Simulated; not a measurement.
The system is AlAs.

```
As Al
1.0
     0.00000    2.83040    2.83040
     2.83040    0.00000    2.83040
     2.83040    2.83040    0.00000
As Al
1 1
Direct
  0.25000 0.25000 0.25000
  0.00000 0.00000 0.00000
```

Base run:

```yaml
Program: an electronic-structure code
Functional: PBEsol0
Potentials_or_basis: built-in PAW
Cutoff: "420 eV (not typed: the program's choice for these potentials)"
k_mesh: 5 × 5 × 5
Occupations: fixed
Spin: spin-orbit coupling, no magnetisation
```

Its results: band gap on the k mesh 2.79 eV, indirect (least direct gap 3.42 eV); pressure -0.6 GPa.

Question: The run is repeated on the same cell with these changes: functional from PBEsol0 to B3LYP5; occupations from fixed to gaussian, width 0.02 eV. What comes out?

Answer: Band gap on the k mesh 2.84 eV, indirect (least direct gap 3.21 eV); pressure 3.1 GPa.

Caveats: odd divisions of the mesh miss points on the zone boundary, where band edges often lie, so the gap on the mesh can be too wide; the PAW data sets come from PBE, with cores solved anew for the run's functional, which leaves a small shift of forces and pressure; the thresholds are loose for stress.

A k mesh can miss the band edges.

Time and hardware: of two timed runs behind this (inputs of 2 atoms), the shorter took 97 s of wall time and the longer 1.7 min, on one thread of Arm Neoverse V2. Of these: PBEsol0 single point with spin-orbit coupling, 1.7 min. The hosts were shared with other jobs. The program was a development build.
